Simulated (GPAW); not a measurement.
# MnAu (Pm-3m) in GPAW: equation of state with r2SCAN

Aim: the equation of state of MnAu with r2SCAN.

Everything below comes from runs of GPAW 26.7.0. Logs are shortened: lines on timing, memory, paths and dates and some standing lists are left out, and cuts for length are marked. The log counts tension as positive stress, the text compression.

## (1) Starting point

Symmetry: Pm-3m, No. 221, cubic system. The conventional cell has a = 3.208 Å, b = 3.208 Å, c = 3.208 Å, α = 90.00°, β = 90.00°, γ = 90.00°. Au (site symmetry m-3m) has 8 Mn at 2.78 Å as nearest neighbours. Mn (site symmetry m-3m) has 8 Au at 2.78 Å as nearest neighbours.

The cell comes from a database or a generator and needn't be the stable form of this composition.

## (2) Equation of state, r2SCAN, collinear spin, ferromagnetic start

The input, run.py:

```python
from ase import Atoms
from ase.eos import EquationOfState
from ase.io import Trajectory
from ase.units import GPa
from gpaw import GPAW, PW

atoms = Atoms(['Au', 'Mn'],
              cell=[[3.20775807, 0.0, 0.0],
                    [0.0, 3.20775807, 0.0],
                    [0.0, 0.0, 3.20775807]],
              scaled_positions=[[0.0, 0.0, 0.0],
                                [0.5, 0.5, 0.5]],
              pbc=True)
atoms.set_initial_magnetic_moments([0.0, 4.0])

traj = Trajectory('eos.traj', 'w')
volumes, energies = [], []
for x in [0.94, 0.96, 0.98, 1.0, 1.02, 1.04, 1.06]:
    a = atoms.copy()
    a.set_cell(atoms.cell * x**(1 / 3), scale_atoms=True)
    calc = GPAW(mode=PW(600),
                xc='MGGA_X_R2SCAN+MGGA_C_R2SCAN',
                kpts={'size': (8, 8, 8), 'gamma': True},
                occupations={'name': 'fermi-dirac', 'width': 0.05},
                nbands=26,
                convergence={'density': 1e-05, 'energy': 1e-05},
                maxiter=150,
                txt=f'eos-{x:.2f}.txt')
    a.calc = calc
    energies.append(a.get_potential_energy(force_consistent=True))
    volumes.append(a.get_volume())
    p = -a.get_stress()[:3].mean() / GPa
    calc.write(f'eos-{x:.2f}.gpw')
    traj.write(a)
    print(f'{x:.2f} {volumes[-1]:10.4f} A^3 {energies[-1]:14.6f} eV {p:9.3f} GPa', flush=True)

v0, e0, B = EquationOfState(volumes, energies, eos='birchmurnaghan').fit()
print(f'V0 = {v0:.4f} A^3, E0 = {e0:.6f} eV, B0 = {B / GPa:.2f} GPa')
```

Potentials or basis: GPAW PAW data sets (gpaw-data 1.2.1), pw.

Command:

```
$ OMP_NUM_THREADS=1 python run.py
```

What it wrote:

```text
__  _  _
 | _ |_)|_||  |
 |__||  | ||/\| - 26.7.0

Input parameters:
  mode=PW(ecut=600.0),
  convergence={'density': 1e-05, 'energy': 1e-05},
  kpts=MonkhorstPack(size=(8, 8, 8), gamma=True),
  maxiter=150,
  nbands=26,
  occupations=Occupations(name='fermi-dirac', width=0.05),
  xc=XC(name='MGGA_X_R2SCAN+MGGA_C_R2SCAN')

Diagonalizing LCAO Hamiltonian
Converting LCAO to pw mode
   .-------.
  /|       |
 * |       |
 | |  Mn   |
 | .-------.
 |/       /
 Au------*

Atoms  # Å, Bohr magnetons
|   | symbol |        x |        y |        z |    initial magnetic moments |
|---|--------|----------|----------|----------|-----------------------------|
| 0 |     Au | 0.000000 | 0.000000 | 0.000000 | ( 0.0000,  0.0000,  0.0000) |
| 1 |     Mn | 1.582202 | 1.582202 | 1.582202 | ( 0.0000,  0.0000,  4.0000) |

Unit cell  # Å
| periodic |        x |        y |        z |  lengths |    angles |
|----------|----------|----------|----------|----------|-----------|
|      yes | 3.164405 | 0.000000 | 0.000000 | 3.164405 | 90.000000 |
|      yes | 0.000000 | 3.164405 | 0.000000 | 3.164405 | 90.000000 |
|      yes | 0.000000 | 0.000000 | 3.164405 | 3.164405 | 90.000000 |

Number of symmetries: 48
Symmetry operations  # r_c * U_cc + t_c -> r_c
|    | kind |            matrix            |
|----|------|------------------------------|
|  0 |  E   |  1, 0, 0,  0, 1, 0,  0, 0, 1 |
|  1 |  σ   |  1, 0, 0,  0, 1, 0,  0, 0,-1 |
|  2 |  σ   |  1, 0, 0,  0, 0, 1,  0, 1, 0 |
|  3 |  C4  |  1, 0, 0,  0, 0, 1,  0,-1, 0 |
|  4 |  C4  |  1, 0, 0,  0, 0,-1,  0, 1, 0 |
|  5 |  σ   |  1, 0, 0,  0, 0,-1,  0,-1, 0 |
|  6 |  σ   |  1, 0, 0,  0,-1, 0,  0, 0, 1 |
|  7 |  C2  |  1, 0, 0,  0,-1, 0,  0, 0,-1 |
|  8 |  σ   |  0, 1, 0,  1, 0, 0,  0, 0, 1 |
|  9 |  C2  |  0, 1, 0,  1, 0, 0,  0, 0,-1 |
| 10 |  C3  |  0, 1, 0,  0, 0, 1,  1, 0, 0 |
| 11 |  S6  |  0, 1, 0,  0, 0, 1, -1, 0, 0 |
| 12 |  S6  |  0, 1, 0,  0, 0,-1,  1, 0, 0 |
| 13 |  C3  |  0, 1, 0,  0, 0,-1, -1, 0, 0 |
| 14 |  C4  |  0, 1, 0, -1, 0, 0,  0, 0, 1 |
| 15 |  S4  |  0, 1, 0, -1, 0, 0,  0, 0,-1 |
| 16 |  C3  |  0, 0, 1,  1, 0, 0,  0, 1, 0 |
| 17 |  S6  |  0, 0, 1,  1, 0, 0,  0,-1, 0 |
| 18 |  σ   |  0, 0, 1,  0, 1, 0,  1, 0, 0 |
| 19 |  C4  |  0, 0, 1,  0, 1, 0, -1, 0, 0 |
| 20 |  C2  |  0, 0, 1,  0,-1, 0,  1, 0, 0 |
| 21 |  S4  |  0, 0, 1,  0,-1, 0, -1, 0, 0 |
| 22 |  S6  |  0, 0, 1, -1, 0, 0,  0, 1, 0 |
| 23 |  C3  |  0, 0, 1, -1, 0, 0,  0,-1, 0 |
| 24 |  S6  |  0, 0,-1,  1, 0, 0,  0, 1, 0 |
| 25 |  C3  |  0, 0,-1,  1, 0, 0,  0,-1, 0 |
| 26 |  C4  |  0, 0,-1,  0, 1, 0,  1, 0, 0 |
| 27 |  σ   |  0, 0,-1,  0, 1, 0, -1, 0, 0 |
| 28 |  S4  |  0, 0,-1,  0,-1, 0,  1, 0, 0 |
| 29 |  C2  |  0, 0,-1,  0,-1, 0, -1, 0, 0 |
| 30 |  C3  |  0, 0,-1, -1, 0, 0,  0, 1, 0 |
| 31 |  S6  |  0, 0,-1, -1, 0, 0,  0,-1, 0 |
| 32 |  C4  |  0,-1, 0,  1, 0, 0,  0, 0, 1 |
| 33 |  S4  |  0,-1, 0,  1, 0, 0,  0, 0,-1 |
| 34 |  S6  |  0,-1, 0,  0, 0, 1,  1, 0, 0 |
| 35 |  C3  |  0,-1, 0,  0, 0, 1, -1, 0, 0 |
| 36 |  C3  |  0,-1, 0,  0, 0,-1,  1, 0, 0 |
| 37 |  S6  |  0,-1, 0,  0, 0,-1, -1, 0, 0 |
| 38 |  σ   |  0,-1, 0, -1, 0, 0,  0, 0, 1 |
| 39 |  C2  |  0,-1, 0, -1, 0, 0,  0, 0,-1 |
| 40 |  σ   | -1, 0, 0,  0, 1, 0,  0, 0, 1 |
| 41 |  C2  | -1, 0, 0,  0, 1, 0,  0, 0,-1 |
| 42 |  C2  | -1, 0, 0,  0, 0, 1,  0, 1, 0 |
| 43 |  S4  | -1, 0, 0,  0, 0, 1,  0,-1, 0 |
| 44 |  S4  | -1, 0, 0,  0, 0,-1,  0, 1, 0 |
| 45 |  C2  | -1, 0, 0,  0, 0,-1,  0,-1, 0 |
| 46 |  C2  | -1, 0, 0,  0,-1, 0,  0, 0, 1 |
| 47 |  i   | -1, 0, 0,  0,-1, 0,  0, 0,-1 |

BZ-sampling:
  Number of BZ points: 512
  Number of IBZ points: 35

  Monkhorst-Pack size: [8, 8, 8]
  Monkhorst-Pack shift: [0.0625, 0.0625, 0.0625]

K-points  # in reciprocal-cell coordinates
|     |                                coordinates |     weight |
|-----|--------------------------------------------|------------|
|   0 | (  0.00000000,   0.00000000,   0.00000000) | 0.00195312 |
|   1 | (  0.12500000,   0.00000000,   0.00000000) | 0.01171875 |
|   2 | (  0.12500000,   0.12500000,   0.00000000) | 0.02343750 |
|   3 | (  0.12500000,   0.12500000,   0.12500000) | 0.01562500 |
|   4 | (  0.25000000,   0.00000000,   0.00000000) | 0.01171875 |
|   5 | (  0.25000000,   0.12500000,   0.00000000) | 0.04687500 |
|   6 | (  0.25000000,   0.12500000,   0.12500000) | 0.04687500 |
|   7 | (  0.25000000,   0.25000000,   0.00000000) | 0.02343750 |
|   8 | (  0.25000000,   0.25000000,   0.12500000) | 0.04687500 |
|   9 | (  0.25000000,   0.25000000,   0.25000000) | 0.01562500 |
| ... |                                            |            |
|  34 | (  0.50000000,   0.50000000,   0.50000000) | 0.00195312 |

Plane wave coefficients: 1074
Cutoff: 600.0 eV

Spin-components: 2 (collinear spins)
Bands:           26
Projectors:      12
Spin-degeneracy: 1
Datatype:        complex128

Parallelization:
  kpt:    1
  domain: 1
  band:   1

Density:
  Valence electrons: 26.0
  Components: 2
  Grid points: [18 18 18]
  Charge: 0.0  # |e|

Potential:
  Grid points: [18 18 18]

species:
  Au:
    name:    Gold
    Z:       79.0
    valence: 11
    core:    68
    charge:  0.0  # [|e|]
    compensation charges:
      type: gauss
      rc: 0.42  # [Å]
      lmax: 2
    cutoffs:
      filter: 2.33  # [Å]
      core: 2.81  # [Å]
    projectors
    | kind |    occ | energy [eV] | rcut [Å] |
    |------|--------|-------------|----------|
    |   6s |  1.000 |      -5.728 |    1.323 |
    |   6p |  0.000 |      -0.775 |    1.323 |
    |   5d | 10.000 |      -6.891 |    1.323 |
    |    s |        |      21.484 |    1.323 |
    |    p |        |      26.436 |    1.323 |
    |    d |        |      20.321 |    1.323 |

    Using partial waves for Au as LCAO basis

  Mn:
    name:    Manganese
    Z:       25.0
    valence: 15
    core:    10
    charge:  0.0  # [|e|]
    compensation charges:
      type: gauss
      rc: 0.38  # [Å]
      lmax: 2
    cutoffs:
      filter: 2.14  # [Å]
      core: 0.86  # [Å]
    projectors
    | kind |    occ | energy [eV] | rcut [Å] |
    |------|--------|-------------|----------|
    |   3s |  2.000 |     -85.859 |    1.275 |
    |   4s |  2.000 |      -5.106 |    1.275 |
    |   3p |  6.000 |     -54.597 |    1.281 |
    |   4p |  0.000 |      -1.371 |    1.281 |
    |   3d |  5.000 |      -6.771 |    1.138 |
    |    d |        |      20.441 |    1.138 |

    Using partial waves for Mn as LCAO basis

Reference energy: -548112.359182  # eV

eigensolver:
  PPCG
  Converge bands: occupied
  niter=2

density mixing:
  MSR1-Mixer
  Pratt-step length: 0.05
  Maximum mixing coefficient: 0.75
  Old densities: 10
  SVD Regularization: 0.005
  Good broyden scale: 1.0
  Trust region scale: 1.0
  Backstep threshold: 4.0
  History deletion threshold: 6.0
  Fourier metric: weight=20.0, sigma=0.015

occupation numbers:
  Fermi-Dirac:
    width: 0.0500  # eV

poisson solver:
  ecut: 4800.0  # eV

xc functional:
  name: MGGA_X_R2SCAN+MGGA_C_R2SCAN with 2 nearest neighbor stencil

convergence criteria:
- Maximum integral of absolute [dens]ity change: 1e-05 electrons / valence electron
- Maximum [total energy] change in last 3 cyles: 1e-05 eV / valence electron
- Maximum integral of absolute [eigenst]ate change: 4e-08 eV^2 / valence electron
maximum number of iterations: 150

SCF iterations
|iter     | |      energy | eigst |  dens |  magmom |
|---------|-|-------------|-------|-------|---------|
|iter:   1| |  -38.865764 | -0.04 |       |  +4.0039|
|iter:   2| |  -34.980877 | -1.54 | -1.02 |  +4.0106|
|iter:   3| |  -34.555228 | -2.20 | -1.10 |  +3.9766|
|iter:   4| |  -34.493480 | -3.18 | -1.33 |  +3.9996|
|iter:   5| |  -34.509647 | -2.25 | -1.42 |  +4.1071|
|iter:   6| |  -34.531976 | -2.97 | -1.82 |  +4.1935|
|iter:   7| |  -34.536953 | -3.59 | -2.18 |  +4.2565|
|iter:   8| |  -34.537005 | -5.06 | -2.82 |  +4.2607|
|iter:   9| |  -34.537015c| -5.58 | -3.18 |  +4.2613|
|iter:  10| |  -34.537014c| -6.73 | -3.70 |  +4.2604|
|iter:  11| |  -34.537012c| -7.15 | -4.08 |  +4.2597|
|iter:  12| |  -34.537012c| -8.13c| -4.85 |  +4.2597|
|iter:  13| |  -34.537012c| -8.06c| -5.17c|  +4.2597|

Converged in 13 steps
Energy contributions relative to reference atoms: (reference = -548112.359182)

Energy contributions:
  Kinetic:          20.643343
  Coulomb:         -18.324752
  Zero:              0.330014
  External:          0.000000
  Xc:              -37.180847
  Entropy:          -0.009540
  Spinorbit:         0.000000
  ----------------------------
  Free energy:     -34.541782
  Extrapolated:    -34.537012

dipole moment: (-10.970022, -10.970022, -10.970022)  # |e|*Ang

Total magnetic moment: (0.000000, 0.000000, 4.259656)

Local magnetic moments
|        x |        y |        z |
|----------|----------|----------|
| 0.000000 | 0.000000 | 0.062059 |  # Au   0
| 0.000000 | 0.000000 | 4.020812 |  # Mn   1

Fermi level: 9.478
Eigenvalues  # (at kpt = [0.000, 0.000, 0.000])
| band index |      eig [eV] | occ [0-1] |      eig [eV] | occ [0-1] |
|------------|---------------|-----------|---------------|-----------|
|          0 |       -75.734 |     1.000 |       -69.940 |     1.000 |
|        ... |               |           |               |           |
|          5 |         2.396 |     1.000 |         2.815 |     1.000 |
|          6 |         2.396 |     1.000 |         2.815 |     1.000 |
|          7 |         4.527 |     1.000 |         5.083 |     1.000 |
|          8 |         4.527 |     1.000 |         5.083 |     1.000 |
|          9 |         4.527 |     1.000 |         5.083 |     1.000 |
|         10 |         6.423 |     1.000 |        11.008 |     0.000 |
|         11 |         6.423 |     1.000 |        11.008 |     0.000 |
|         12 |         7.407 |     1.000 |        12.149 |     0.000 |
|         13 |         7.407 |     1.000 |        12.149 |     0.000 |
|         14 |         7.407 |     1.000 |        12.149 |     0.000 |
|         15 |        16.043 |     0.000 |        16.475 |     0.000 |
|         16 |        16.043 |     0.000 |        16.475 |     0.000 |
|         17 |        16.043 |     0.000 |        16.475 |     0.000 |
|         18 |        22.082 |     0.000 |        24.125 |     0.000 |
|         19 |        23.442 |     0.000 |        25.035 |     0.000 |
|        ... |               |           |               |           |
|         25 |        35.310 |     0.000 |        36.025 |     0.000 |

No gap
No difference between direct/indirect transitions

Stress tensor  # eV/Ang^3
|         x |         y |         z |
|-----------|-----------|-----------|
| -0.053137 |  0.000000 |  0.000000 |
|  0.000000 | -0.053137 |  0.000000 |
|  0.000000 |  0.000000 | -0.053137 |

# Writing to eos-0.96.gpw (mode='')
```

Wall time 11 min (1 thread of Arm Neoverse V2, shared host); peak memory 1 GiB.

Results:

```yaml
Equilibrium_volume: "16.78 Å³/atom (rough: see the caveat)"
Bulk_modulus: 125 GPa (rough)
```

Energy against volume, from the lowest point:
```tsv
volume (Å³/atom)	energy (meV/atom)
15.513	44.78
15.843	23.40
16.173	9.35
16.503	1.72
16.834	0.00
17.164	3.19
17.494	10.51
```

Caveat: with these Cu and Au data sets, volumes or pressures lay over 1.5 % or 2 GPa off other programs in two to four cells of ten; the PAW data sets were made with another functional, which shifts forces and pressure a little. The run has no spin-orbit coupling, so splittings on Au are missing.
